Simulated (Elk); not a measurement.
# InAs (Fm-3m) in Elk: single point with PBE

Aim: the single point of InAs with PBE.

Program: Elk 11.2.3 (patched build). These are calculated values, not measurements. Logs are shortened: lines on timing, memory, paths and dates and some standing lists are left out, and cuts for length are marked.

## 1. The structure

It takes space group Fm-3m (No. 225, cubic). The conventional cell has a = 5.755 Å, b = 5.755 Å, c = 5.755 Å, α = 90.00°, β = 90.00°, γ = 90.00°. Around In (site symmetry m-3m) lie 6 As at 2.88 Å. As (site symmetry m-3m) is surrounded by 6 In at 2.88 Å.

Measurements of this composition are mostly on another form, of space group No. 216.

## 2. Single point, PBE

Contents of elk.in:

```
tasks
  0

xctype
  20

rgkmax
  8.0

gmaxvr
  14.0

lmaxapw
  9

lmaxo
  8

nrmtscf
  1.5

nempty
  8

epspot
  1e-06

epsengy
  1e-05

maxscl
  120

stype
  3

swidth
  0.001837466

tforce
  .true.

sppath
  './'

avec
  0.00000000000 5.43731653729 5.43731653729
  5.43731653729 0.00000000000 5.43731653729
  5.43731653729 5.43731653729 0.00000000000

atoms
  2
  'In.in'
  1
  0.5000000000 0.5000000000 0.5000000000   0.000 0.000 0.000
  'As.in'
  1
  0.0000000000 0.0000000000 0.0000000000   0.000 0.000 0.000

ngridk
  8 8 8
```

Contents of In.in:

```
 'In'                                       : spsymb
 'indium'                                   : spname
  -49.0000                                  : spzn
   209300.4102                              : spmass
  0.285714E-06    2.6000    54.7600    600    : rminsp, rmt, rmaxsp, nrmt
  16                                        : nstsp
   1   0   1   2.00000  T                   : nsp, lsp, ksp, occsp, spcore
   2   0   1   2.00000  T
   2   1   1   2.00000  T
   2   1   2   4.00000  T
   3   0   1   2.00000  T
   3   1   1   2.00000  T
   3   1   2   4.00000  T
   3   2   2   4.00000  T
   3   2   3   6.00000  T
   4   0   1   2.00000  T
   4   1   1   2.00000  F
   4   1   2   4.00000  F
   4   2   2   4.00000  F
   4   2   3   6.00000  F
   5   0   1   2.00000  F
   5   1   1   1.00000  F
   1                                        : apword
    0.1500   0  F                           : apwe0, apwdm, apwve
   0                                        : nlx
   5                                        : nlorb
   0   2                                    : lorbl, lorbord
    0.1500   0  F                           : lorbe0, lorbdm, lorbve
    0.1500   1  F
   1   2                                    : lorbl, lorbord
    0.1500   0  F                           : lorbe0, lorbdm, lorbve
    0.1500   1  F
   2   2                                    : lorbl, lorbord
    0.1500   0  F                           : lorbe0, lorbdm, lorbve
    0.1500   1  F
   1   2                                    : lorbl, lorbord
    0.1500   0  F                           : lorbe0, lorbdm, lorbve
   -2.7840   0  T
   2   2                                    : lorbl, lorbord
    0.1500   0  F                           : lorbe0, lorbdm, lorbve
   -0.6687   0  T
```

Contents of As.in:

```
 'As'                                       : spsymb
 'arsenic'                                  : spname
  -33.0000                                  : spzn
   136573.7220                              : spmass
  0.348155E-06    2.4000    44.7786    500    : rminsp, rmt, rmaxsp, nrmt
  12                                        : nstsp
   1   0   1   2.00000  T                   : nsp, lsp, ksp, occsp, spcore
   2   0   1   2.00000  T
   2   1   1   2.00000  T
   2   1   2   4.00000  T
   3   0   1   2.00000  T
   3   1   1   2.00000  T
   3   1   2   4.00000  T
   3   2   2   4.00000  F
   3   2   3   6.00000  F
   4   0   1   2.00000  F
   4   1   1   1.00000  F
   4   1   2   2.00000  F
   1                                        : apword
    0.1500   0  F                           : apwe0, apwdm, apwve
   0                                        : nlx
   5                                        : nlorb
   0   2                                    : lorbl, lorbord
    0.1500   0  F                           : lorbe0, lorbdm, lorbve
    0.1500   1  F
   1   2                                    : lorbl, lorbord
    0.1500   0  F                           : lorbe0, lorbdm, lorbve
    0.1500   1  F
   2   2                                    : lorbl, lorbord
    0.1500   0  F                           : lorbe0, lorbdm, lorbve
    0.1500   1  F
   2   2                                    : lorbl, lorbord
    0.1500   0  F                           : lorbe0, lorbdm, lorbve
   -1.4917   0  T
   0   2                                    : lorbl, lorbord
    0.1500   0  F                           : lorbe0, lorbdm, lorbve
   -0.5401   0  T
```

Potentials or basis: APW+lo.

The run is started by

```console
$ OMP_NUM_THREADS=2 elk
```

INFO.OUT:

```text
┌─────────────────────────┐
│ Elk code version 11.2.3 │
└─────────────────────────┘

All units are atomic (Hartree, Bohr, etc.)

┌─────────────────────────────────────────────────┐
│ Ground-state run starting from atomic densities │
└─────────────────────────────────────────────────┘

Lattice vectors :
   0.000000000       5.437316537       5.437316537
   5.437316537       0.000000000       5.437316537
   5.437316537       5.437316537       0.000000000

Reciprocal lattice vectors :
 -0.5777836608      0.5777836608      0.5777836608
  0.5777836608     -0.5777836608      0.5777836608
  0.5777836608      0.5777836608     -0.5777836608

Unit cell volume      :    321.5021231
Brillouin zone volume :   0.7715352268

Muffin-tin inner radius fraction :   0.1000000000E-01

Nuclei treated as point charges

Species : 1 (In)
 parameters loaded from : In.in
 name : indium
 nuclear charge    :   -49.00000000
 electronic charge :    49.00000000
 atomic mass :    209300.4102
 muffin-tin radius :    2.600000000
 number of radial points in muffin-tin :    897
 inner part over the whole radius :   0.9845637000E-02
 number on inner part of muffin-tin    :    645
 approximate nuclear radius :   0.8768807633E-04
 number of mesh points to nuclear radius :    335
 atomic positions (lattice), magnetic fields (Cartesian) :
  1 :   0.00000000  0.00000000  0.00000000    0.00000000  0.00000000  0.00000000

Species : 2 (As)
 parameters loaded from : As.in
 name : arsenic
 nuclear charge    :   -33.00000000
 electronic charge :    33.00000000
 atomic mass :    136573.7220
 muffin-tin radius :    2.400000000
 number of radial points in muffin-tin :    749
 inner part over the whole radius :   0.9843946925E-02
 number on inner part of muffin-tin    :    535
 approximate nuclear radius :   0.7712558785E-04
 number of mesh points to nuclear radius :    270
 atomic positions (lattice), magnetic fields (Cartesian) :
  1 :   0.50000000  0.50000000  0.50000000    0.00000000  0.00000000  0.00000000

Total number of atoms per unit cell :    2
Total muffin-tin volume :    131.5280124
 ratio of muffin-tin to unit cell volume :   0.4091046466

Spin treatment :
 spin-unpolarised

Number of Bravais lattice symmetries :   48
Number of crystal symmetries         :   48
Crystal has inversion symmetry
Real symmetric eigensolver will be used
[... 92 lines left out ...]
   atom 1                    :    47.11543311     (  0.1320524076E-03)
  species : 2 (As)
   atom 1                    :    31.56164508     (  0.1405979332E-03)
 total in muffin-tins        :    78.67707819
 total calculated charge     :    81.99967641
 total charge                :    82.00000000
 error                       :   0.3235867496E-03

┌─────────────────┐
│ Loop number : 2 │
└─────────────────┘

Energies :
 Fermi                       :     0.90660035987901E-01
 sum of occupied eigenvalues :     -4854.8677095351
 electron kinetic            :      8491.4792869915
 core electron kinetic       :      8101.0333930513
 Coulomb                     :     -16392.634766482
 Coulomb potential           :     -13023.403629540
 nuclear-nuclear             :     -897.74821156197
 electron-nuclear            :     -17985.307986339
 Madelung                    :     -9880.9329517116
 xc potential                :     -322.94336698668
 exchange                    :     -239.58777971378
 correlation                 :     -4.2581756502584
 electron entropic           :    -0.38433934479340E-03
 total energy                :     -8145.0018191934
[... 9 lines left out ...]
Charges :
 core                        :    48.00000000
 valence                     :    34.00000000
 interstitial                :    3.322919631
 muffin-tins (core leakage)
  species : 1 (In)
   atom 1                    :    47.11882164     (  0.1319354099E-03)
  species : 2 (As)
   atom 1                    :    31.55825873     (  0.1406341154E-03)
 total in muffin-tins        :    78.67708037
 total calculated charge     :    81.99967654
 total charge                :    82.00000000
 error                       :   0.3234562214E-03

RMS change in Kohn-Sham potential (target) :   0.1289822341     (  0.1000000000E-05)
Absolute change in total energy (target)   :   0.1843913407     (  0.1000000000E-04)

[... 13 loops left out; their totals and residuals stand in TOTENERGY.OUT and RMSDVS.OUT ...]

┌──────────────────┐
│ Loop number : 16 │
└──────────────────┘

Energies :
 Fermi                       :     0.20912123808696
 sum of occupied eigenvalues :     -4846.8020811969
 electron kinetic            :      8492.6848292664
 core electron kinetic       :      8100.6246266619
 Coulomb                     :     -16393.144059080
 Coulomb potential           :     -13021.544932307
 nuclear-nuclear             :     -897.74821156197
 electron-nuclear            :     -17987.977768878
 Madelung                    :     -9882.3715929267
 xc potential                :     -317.94197815621
 exchange                    :     -239.64134063485
 correlation                 :     -4.2594419931594
 electron entropic           :    -0.42422045795964E-03
 total energy                :     -8144.3604366623
[... 9 lines left out ...]
Charges :
 core                        :    48.00000000
 valence                     :    34.00000000
 interstitial                :    3.288541772
 muffin-tins (core leakage)
  species : 1 (In)
   atom 1                    :    47.29383370     (  0.1271804626E-03)
  species : 2 (As)
   atom 1                    :    31.41762453     (  0.1402548789E-03)
 total in muffin-tins        :    78.71145823
 total calculated charge     :    81.99968429
 total charge                :    82.00000000
 error                       :   0.3157099563E-03

RMS change in Kohn-Sham potential (target) :   0.1250028708E-07 (  0.1000000000E-05)
Absolute change in total energy (target)   :   0.4850871846E-05 (  0.1000000000E-04)

Convergence targets achieved

┌──────────────────┐
│ Loop number : 17 │
└──────────────────┘

Energies :
 Fermi                       :     0.20912124269167
 sum of occupied eigenvalues :     -4846.8020806664
 electron kinetic            :      8492.6848298179
 core electron kinetic       :      8100.6246268006
 Coulomb                     :     -16393.144059206
 Coulomb potential           :     -13021.544932392
 nuclear-nuclear             :     -897.74821156197
 electron-nuclear            :     -17987.977768985
 Madelung                    :     -9882.3715930101
 xc potential                :     -317.94197809229
 exchange                    :     -239.64134063305
 correlation                 :     -4.2594419937660
 electron entropic           :    -0.42422046481064E-03
 total energy                :     -8144.3604362355
[... 9 lines left out ...]
Charges :
 core                        :    48.00000000
 valence                     :    34.00000000
 interstitial                :    3.288541782
 muffin-tins (core leakage)
  species : 1 (In)
   atom 1                    :    47.29383369     (  0.1271804613E-03)
  species : 2 (As)
   atom 1                    :    31.41762453     (  0.1402548789E-03)
 total in muffin-tins        :    78.71145822
 total calculated charge     :    81.99968429
 total charge                :    82.00000000
 error                       :   0.3157099572E-03

┌──────────────────────────────┐
│ Self-consistent loop stopped │
└──────────────────────────────┘

Warning : core states of species 1 leak from the muffin-tin :   0.1271804613E-03

Warning : core states of species 2 leak from the muffin-tin :   0.1402548789E-03

Wrote STATE.OUT

Warning : forces can be off the total's slope at a low rgkmax or by a GGA

Forces :
 species :    1 (In)
  atom :    1
   Hellmann-Feynman          :    -0.00000000   -0.00000000   -0.00000000
   IBS                       :     0.00000000    0.00000000    0.00000000
   total force               :     0.00000000   -0.00000000   -0.00000000
   total magnitude           :     0.00000000
 species :    2 (As)
  atom :    1
   Hellmann-Feynman          :     0.00000000    0.00000000   -0.00000000
   IBS                       :    -0.00000000   -0.00000000    0.00000000
   total force               :    -0.00000000    0.00000000    0.00000000
   total magnitude           :     0.00000000
```

Run time: 13 s. Hardware: 2 threads of Arm Neoverse V2, shared host; peak memory 0.1 GiB.

What came out:

```yaml
Free_energy: -221619.3376 eV
Band_gap_on_the_k_mesh: none (metal or under the smearing width)
Density_of_states_at_the_Fermi_level: 1.38 states/eV per cell
```

Caveat: some core charge leaks from the spheres.

## 3. The reference run

An earlier run on the cell as given: functional PBE; potentials or basis APW+lo converged; rgkmax 10; k mesh 8 × 8 × 8; occupations fermi-dirac, width 0.05 eV; no spin polarisation.

- Band gap on the k mesh: none (metal or under the smearing width)
- Density of states at the Fermi level: 1.39 states/eV per cell
